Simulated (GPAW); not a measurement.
Write an ASE script for GPAW 26.7.0 that does the following.

| Quantity | Value |
| --- | --- |
| Task | equation of state |
| Functional | SCAN |
| Potentials or basis | GPAW PAW data sets (gpaw-data 1.2.1) |
| Cutoff | 800 eV |
| Basis | pw |
| k mesh | 7 × 7 × 7 |
| Occupations | fermi-dirac, width 0.05 eV |
| Spin | no spin polarisation |
| Maxiter | 150 |
| Eos scales | [0.94, 0.96, 0.98, 1.0, 1.02, 1.04, 1.06] |

The structure of MgS (Niningerite) lies in MgS.xyz:

```xyz
2
Lattice="0.0000000000 2.6016500000 2.6016500000 2.6016500000 0.0000000000 2.6016500000 2.6016500000 2.6016500000 0.0000000000" Properties=species:S:1:pos:R:3 pbc="T T T"
S      2.6016500000      2.6016500000      2.6016500000
Mg     0.0000000000      0.0000000000      0.0000000000
```

The input as run:

run.py

```python
from ase.eos import EquationOfState
from ase.io import Trajectory, read
from ase.units import GPa
from gpaw import GPAW, PW

atoms = read('MgS.xyz')

traj = Trajectory('eos.traj', 'w')
volumes, energies = [], []
for x in [0.94, 0.96, 0.98, 1.0, 1.02, 1.04, 1.06]:
    a = atoms.copy()
    a.set_cell(atoms.cell * x**(1 / 3), scale_atoms=True)
    calc = GPAW(mode=PW(800),
                xc='MGGA_X_SCAN+MGGA_C_SCAN',
                kpts={'size': (7, 7, 7), 'gamma': True},
                occupations={'name': 'fermi-dirac', 'width': 0.05},
                nbands=16,
                convergence={'density': 1e-05, 'energy': 1e-05},
                maxiter=150,
                txt=f'eos-{x:.2f}.txt')
    a.calc = calc
    energies.append(a.get_potential_energy(force_consistent=True))
    volumes.append(a.get_volume())
    p = -a.get_stress()[:3].mean() / GPa
    calc.write(f'eos-{x:.2f}.gpw')
    traj.write(a)
    print(f'{x:.2f} {volumes[-1]:10.4f} A^3 {energies[-1]:14.6f} eV {p:9.3f} GPa', flush=True)

v0, e0, B = EquationOfState(volumes, energies, eos='birchmurnaghan').fit()
print(f'V0 = {v0:.4f} A^3, E0 = {e0:.6f} eV, B0 = {B / GPa:.2f} GPa')
```

Potentials or basis: GPAW PAW data sets (gpaw-data 1.2.1), pw.

Command:

```bash
$ OMP_NUM_THREADS=1 python run.py
```

It gave:

```yaml
Equilibrium_volume: "17.57 Å³/atom (rough: see the caveat)"
Bulk_modulus: 81 GPa (rough)
```

Caveat: the PAW data sets were made with another functional, which shifts forces and pressure a little.

It took 5.1 min on 1 thread of Arm Neoverse V2, with other jobs on the host, peak memory 0.55 GiB.
